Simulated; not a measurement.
# ZrO2 (Fm-3m): settings compared

One crystal, ZrO2, is run at these levels: BLYP, PBE; tasks: relaxation of cell and atoms, single point.

Program: an electronic-structure code. These are calculated values, not measurements. Logs are shortened: lines on timing, memory, paths and dates and some standing lists are left out, and cuts for length are marked.

### Step 1. The crystal as given

The structure is cubic, space group Fm-3m (No. 225). The conventional cell has a = 5.090 Å, b = 5.090 Å, c = 5.090 Å, α = 90.00°, β = 90.00°, γ = 90.00°. Zr (site symmetry m-3m) has 8 O at 2.20 Å as nearest neighbours. O (site symmetry -43m) is surrounded by 4 Zr at 2.20 Å.

Measurements of this composition are mostly on another form, of space group No. 14.

### Step 2. Relaxation of cell and atoms, BLYP

File input.yaml:

```yaml
crystal:
  lattice:
    - [0.0, 2.5450727058, 2.5450727058]
    - [2.5450727058, 0.0, 2.5450727058]
    - [2.5450727058, 2.5450727058, 0.0]
  atoms:
    - { symbol: Zr, position: [0.0, 0.0, 0.0] }
    - { symbol: O, position: [0.75, 0.75, 0.75] }
    - { symbol: O, position: [0.25, 0.25, 0.25] }
hamiltonian:
  xc: blyp
  pseudopotentials: { kind: paw }
kpoints:
  mp_grid: { grid: [9, 9, 9] }
scf:
  occupations: { method: fermi_dirac, width: 0.05 }
output:
  forces: true
  stress: true
  write_density: true
  write_potential: true
  elf: true
  volumetric_format: npy
relax:
  f_tol: 0.01
  max_steps: 40
  cell: { stress_tol: 0.05 }
```

Potentials or basis: built-in PAW.

Launch:

```console
> dft run input.yaml --threads 2 --pin off --max-ram 5632MiB --backend cpu --events-out ev --progress --plain --runs-dir out
```

Standard output:

```text
Warning: RAYON_NUM_THREADS=2 ignored (pool sized by the plan → 2); use --threads N
Engine: dft, aarch64-unknown-linux-gnu
Pseudopotentials: kind: paw
Pseudopotential: Zr, paw, valence charge 12, recommended cutoff 420 eV (normal), Zr.paw
Pseudopotential: O, paw, valence charge 6, recommended cutoff 420 eV (normal), O.paw
Functional definition: BLYP
  parameter beta = 0.0042
  parameter a = 0.04918
  parameter b = 0.132
  parameter c = 0.2533
  parameter d = 0.349
  exchange = b88_x(beta = beta)
  correlation = lyp_c(a = a, b = b, c = c, d = d)
Crystal: 3 atoms, lattice volume = 32.971 Å³
Basis set: ecut = 420 eV, 645 PW (Γ), exchange–correlation on 50×50×50 points (8 copies of the dense FFT grid, shifted against one another)
Bands: 16, of which v1, the nominal top of the filled ones, is band 12 counted from 1 (11 counted from 0)
Symmetry: 48 space group operations
Space group: Fm-3m (ITA 225), of the structure as read, at distance tolerance 3.2e-5 Å
k-points: 35 of 729
Non-local potential: Zr, projectors of the file, l = 0: 3, l = 1: 2, l = 2: 2, l = 3: 2
Non-local potential: O, projectors of the file, l = 0: 2, l = 1: 2, l = 2: 1
PAW form: soft (Blöchl's): semilocal exchange-correlation on the pseudo side does not see the compensation charge
PAW frozen core: Zr, regenerated for the run's functional, and the local potential with it (the file was generated under x = pbe(κ = 0.804, μ = 0.2195149727645171), c = pbe(β = 0.06672455060314922))
PAW frozen core: O, regenerated for the run's functional, and the local potential with it (the file was generated under x = pbe(κ = 0.804, μ = 0.2195149727645171), c = pbe(β = 0.06672455060314922))
PAW one-centre angular grid: Zr, 590 points (default); XC on 64 Gauss nodes
PAW one-centre angular grid: O, 110 points (default); XC on 64 Gauss nodes
Initial density: superposition of atomic densities (neutral atoms: chi_scale 0, normalization atom), corrected by the library's trained network
Initial wavefunctions: pseudopotential atomic-orbital guess
Functional: x = b88, c = lyp
SCF iter   1: F=—  HF=-5340.705180 eV  |F-HF|=—  |Δ(HF+E_count)|=         —  Δρ=2.55e-2  dr2=1.58e-1  ethr=1.77e-3  ⟨swp⟩=5.5  Hψ=2558  notcnv=0
preconditioner: auto → none  [insulator: Δε(μ)=3.794 eV  Ē_g=17.396 eV  σ=0.050 eV  W_gap=1.00  n_scr=14 (ndim 8)  ℏωp=30.3 eV  f_vac=0.022  D(μ)=0.00/eV (n_scr^D=0)  ε∞_Penn≈4.0]
SCF iter   2: F=—  HF=-5340.687629 eV  |F-HF|=—  |Δ(HF+E_count)|=   1.76e-2  Δρ=1.78e-2  dr2=9.76e-2  ethr=6.57e-4  ⟨swp⟩=2.0  Hψ=1238  notcnv=0
SCF iter   3: F=—  HF=-5340.663446 eV  |F-HF|=—  |Δ(HF+E_count)|=   2.42e-2  Δρ=1.69e-3  dr2=4.41e-4  ethr=4.07e-4  ⟨swp⟩=2.0  Hψ=910  notcnv=0
SCF iter   4: F=—  HF=-5340.663496 eV  |F-HF|=—  |Δ(HF+E_count)|=   4.97e-5  Δρ=3.44e-4  dr2=6.80e-6  ethr=1.84e-6  ⟨swp⟩=2.0  Hψ=980  notcnv=0
SCF iter   5: F=—  HF=-5340.663414 eV  |F-HF|=—  |Δ(HF+E_count)|=   8.17e-5  Δρ=6.42e-5  dr2=2.87e-7  ethr=2.83e-8  ⟨swp⟩=2.1  Hψ=949  notcnv=0
SCF iter   6: F=-5340.663415 eV  HF=-5340.663415 eV  |F-HF|=5.11e-10  |Δ(HF+E_count)|=   1.03e-6  Δρ=1.22e-5  dr2=1.78e-8  ethr=4.17e-10  ⟨swp⟩=8.3  Hψ=3553  notcnv=0
[... 62 lines left out ...]
SCF iter   4: F=—  HF=-5340.711411 eV  |F-HF|=—  |Δ(HF+E_count)|=  1.51e-10  Δρ=2.89e-6  dr2=1.68e-9  ethr=3.59e-11  ⟨swp⟩=2.5  Hψ=739  notcnv=0
SCF iter   5: F=—  HF=-5340.711411 eV  |F-HF|=—  |Δ(HF+E_count)|=  5.82e-11  Δρ=9.05e-7  dr2=2.12e-10  ethr=6.99e-12  ⟨swp⟩=2.5  Hψ=707  notcnv=0
SCF iter   6: F=-5340.711411 eV  HF=-5340.711411 eV  |F-HF|=4.55e-12  |Δ(HF+E_count)|=  1.36e-11  Δρ=3.31e-7  dr2=2.47e-11  ethr=1.00e-12  ⟨swp⟩=4.8  Hψ=2673  notcnv=0
SCF 7 converged in 6 iterations: F = -5340.711411 eV  dr2 = 2.47e-11
relax step   7: F+E_penalty+E_count = -5340.71141076 eV  Δ(F+E_penalty+E_count) = -1.114e-4 eV  max|allowed force component| = 9.445e-18 eV/Å  Δτ_max = 0.0000 Å  P = +0.021 GPa  Ω = 34.451 Å³  stress off target by 2.08e-2 GPa  SCF on the basis re-selected at this cell (its energy is not comparable with the rows above)  (6 SCF iters)
basis re-selected at this cell: Δ(F+E_penalty+E_count) = -1.114e-4 eV, ΔP = +0.006 GPa vs the last step (what re-selecting the basis moved, of the pressure what is left beyond the Pulay correction that the steps carried, after the strain that the cell walked since its last selection, with what the two solves' SCF thresholds leave and, on support functions, any second-order correction that the steps lacked; it is no measure of the basis error at this ecutwfc). This SCF's stress stands 2.08e-2 GPa from its target on what of the cell is left free (relax.cell.stress_tol is 5.00e-2 GPa) and its largest allowed force component is 9.44e-18 eV/Å (relax.f_tol is 1.00e-2 eV/Å): within both
SCF converged after 6 iterations
Free energy (F): -5340.711411 eV
Harris-Foulkes:  -5340.711411 eV  (|F-HF|=4.55e-12)
Internal energy: -5340.711411 eV  (E = F + TS)
E sigma→0 (E₀):  -5340.711411 eV
Fermi energy:    13.440187 eV
--- Per-component energies (eV) ---
  E_band       = -69.011957
  E_kinetic    = 685.743622
  E_local      = -1179.941446  (includes V_loc(G=0)·N_el)
  E_nonlocal   = 172.917936
  E_hartree    = 389.812887
  E_xc         = -307.604938
  E_vxc        = -376.395440  (∫ρ·V_xc dr)
  E_paw        = -3290.004958  (= ΣΔE_a)
  E_vpaw       = -150.967396  (= ΣTr[D̂ρ^β])
  E_aug_tail   = 0.005018  (compensation charges beyond the density's cutoff)
  E_ewald      = -1811.725937
  E_core_change = 0.086407  (= ΣΔE_core)
  E_smearing   = -0.000000  (= −TS)
  E_closure    = -0.000000  (closes the sum)
  Σ components = -5340.711411   (vs F -5340.711411, Δ=0.00e0)
--- Forces (eV/Å), atoms counted from 1 ---
  atom   1  Zr    -0.00000000     0.00000000    -0.00000000
  atom   2  O      0.00000000    -0.00000000     0.00000000
  atom   3  O     -0.00000000     0.00000000     0.00000000
  max |Σ_I F_I| component: 4.77e-18 eV/Å
--- Stress (GPa, compression-positive) ---
        0.020803      -0.000000      -0.000000
       -0.000000       0.020803      -0.000000
        0.000000      -0.000000       0.020803
  P = ⅓ Tr σ = 0.0208 GPa (0.208 kbar)
--- Band table (eV; the first three rows and the last of 35) ---
  k-point 0: bands = ["-36.5958", "-14.3738", "-14.3738", "-14.3738", "-6.0994", "-3.7198", "6.8761", "6.8761", "6.8761", "11.2768", "11.2768", "11.2768", "15.0664", "15.0664", "18.3267", "20.5945"]
  k-point 1: bands = ["-36.5917", "-14.4431", "-14.3804", "-14.3804", "-5.9489", "-3.8323", "6.9876", "6.9876", "7.1806", "10.9933", "11.0696", "11.0696", "15.2711", "15.2711", "18.7081", "20.2134"]
  k-point 2: bands = ["-36.5810", "-14.6107", "-14.3972", "-14.3972", "-5.5890", "-4.0712", "7.2776", "7.2776", "7.9465", "10.3800", "10.6596", "10.6596", "15.6185", "15.6185", "18.6095", "20.0901"]
  k-point 34: bands = ["-36.5487", "-14.7833", "-14.6968", "-14.5082", "-4.5607", "-4.5023", "7.2076", "7.5758", "9.2663", "9.6584", "10.5728", "11.4600", "16.0045", "16.1418", "17.7118", "17.9145"]
--- Relaxed structure (5 steps of the walk, 5 accepted, 2 SCFs on fresh bases) ---
  F+E_penalty+E_count = -5340.71141076 eV   max|allowed force component| = 9.445e-18 eV/Å   (the final SCF, on the basis selected at the relaxed cell)
  cell:  # Å, volume = 34.4513 Å³
    - [6.544356936349229e-34, 2.5826088998569054, 2.5826088998569054]
    - [2.5826088998569054, -2.213290708387977e-34, 2.5826088998569054]
    - [2.5826088998569054, 2.5826088998569054, 1.3693812338406905e-34]
  atoms:
    - { symbol: Zr, position: [-6.359034924715059e-35, 4.582988370107444e-35, 5.616757492738506e-35] }
    - { symbol: O, position: [0.75, 0.75, 0.75] }
    - { symbol: O, position: [0.25, 0.25, 0.25] }
```

v_z.tsv:

```text
# z_ang	v_es[eV]	v_tot[eV]
# format = dft-planar-average/11
# xc	blyp
# density_cutoff_ev	1680
# datasets	Zr=:simpson_from_first_knot:soft:shift=-149815	O=:simpson_from_first_knot:soft:shift=-70409
# lattice	0.000000000	2.582608900	2.582608900
# lattice	2.582608900	-0.000000000	2.582608900
# lattice	2.582608900	2.582608900	0.000000000
# sites	3
# site	40	0.000000000	-0.000000000	-0.000000000
# site	8	3.873913350	3.873913350	3.873913350
# site	8	1.291304450	1.291304450	1.291304450
0.000000	-1.198143e0	-1.426210e1
0.146094	-1.325531e0	-1.438184e1
0.292189	-1.330982e0	-1.435488e1
0.438283	-8.301518e-1	-1.368029e1
0.584378	2.010075e-1	-1.228418e1
0.730472	1.669628e0	-1.031751e1
0.876567	3.496986e0	-7.855318e0
1.022661	5.513279e0	-5.172616e0
1.168755	7.576483e0	-2.372207e0
1.314850	9.586973e0	4.700055e-1
1.460944	1.145433e1	2.812497e0
1.607039	1.308944e1	4.545545e0
1.753133	1.419692e1	5.774263e0
1.899227	1.419692e1	5.774263e0
2.045322	1.308944e1	4.545545e0
2.191416	1.145433e1	2.812497e0
2.337511	9.586973e0	4.700055e-1
2.483605	7.576483e0	-2.372207e0
2.629700	5.513279e0	-5.172616e0
2.775794	3.496986e0	-7.855318e0
2.921888	1.669628e0	-1.031751e1
3.067983	2.010075e-1	-1.228418e1
3.214077	-8.301518e-1	-1.368029e1
3.360172	-1.330982e0	-1.435488e1
3.506266	-1.325531e0	-1.438184e1
```

It took 4.7 s on 2 threads of Arm Neoverse V1, shared host; peak memory 0.32 GiB.

Results:

```yaml
Free_energy: -5340.7114 eV
Relaxed_volume: 11.48 Å³/atom
Relaxed_cell: a = 3.652 Å, b = 3.652 Å, c = 3.652 Å, α = 60.00°, β = 60.00°, γ = 60.00°
Space_group_after_relaxing_to_0.05_Å: Fm-3m (No. 225)
Energy_gained_by_relaxing: 16.0 meV/atom
Ionic_steps: 7
Pressure_after_relaxing: 0.0 GPa
Band_gap_on_the_k_mesh: 3.33 eV, indirect (least direct gap 3.79 eV)
```

The path:
| step | energy change (eV) | largest force (eV/Å) | volume (Å³) |
| --- | --- | --- | --- |
| 1 | 0.0000 | 0.0000 | 32.97 |
| 2 | -0.0355 | 0.0000 | 34.68 |
| 3 | -0.0388 | 0.0000 | 34.41 |
| 4 | -0.0388 | 0.0000 | 34.39 |
| 5 | -0.0481 | 0.0000 | 34.39 |
| 6 | -0.0479 | 0.0000 | 34.45 |
| 7 | -0.0480 | 0.0000 | 34.45 |

Final structure:
```xyz
3
Lattice="0.0000 2.5826 2.5826 2.5826 0.0000 2.5826 2.5826 2.5826 0.0000" Properties=species:S:1:pos:R:3 pbc="T T T"
Zr    0.0000    0.0000    0.0000
O     3.8739    3.8739    3.8739
O     1.2913    1.2913    1.2913
```

Caveat: odd divisions of the mesh miss points on the zone boundary, where band edges often lie, so the gap on the mesh can be too wide; the plane-wave basis is chosen anew once the cell has moved, so the energies of steps on either side of that aren't comparable; the pressure holds a Pulay correction of +0.8 GPa for the finite cutoff; the PAW data sets come from PBE, with cores solved anew for the run's functional, which leaves a small shift of forces and pressure.

### Step 3. Single point, PBE

File input.yaml:

```yaml
crystal:
  lattice:
    - [0.0, 2.5450727058, 2.5450727058]
    - [2.5450727058, 0.0, 2.5450727058]
    - [2.5450727058, 2.5450727058, 0.0]
  atoms:
    - { symbol: Zr, position: [0.0, 0.0, 0.0] }
    - { symbol: O, position: [0.75, 0.75, 0.75] }
    - { symbol: O, position: [0.25, 0.25, 0.25] }
hamiltonian:
  xc: pbe
  pseudopotentials: { kind: paw }
kpoints:
  mp_grid: { grid: [9, 9, 9] }
scf:
  occupations: { method: gaussian, width: 0.012 }
output:
  forces: true
  stress: true
  eigenvalues: true
```

Potentials or basis: built-in PAW.

Launch:

```console
> dft run input.yaml --threads 2 --pin off --max-ram 5632MiB --backend cpu --events-out ev --progress --plain --runs-dir out
```

It took 0.71 s on 2 threads of Arm Neoverse V1, shared host; peak memory 0.29 GiB.

The run converged. Its results:

```yaml
Free_energy: -5323.8146 eV
Pressure: 3.7 GPa
Band_gap_on_the_k_mesh: 3.41 eV, indirect (least direct gap 3.89 eV)
```

Levels at points of the mesh, in eV from the valence-band top:
| k point | band 9 | band 10 | band 11 | band 12 | band 13 | band 14 | band 15 | band 16 |
| --- | --- | --- | --- | --- | --- | --- | --- | --- |
| (0.00, 0.00, 0.00) | -5.18 | -0.48 | -0.48 | -0.48 | 3.41 | 3.41 | 6.63 | 9.41 |

Caveat: odd divisions of the mesh miss points on the zone boundary, where band edges often lie, so the gap on the mesh can be too wide; the pressure holds a Pulay correction of +0.7 GPa for the finite cutoff. Expect the measured gap to be larger: semilocal functionals such as PBE lack the derivative discontinuity.
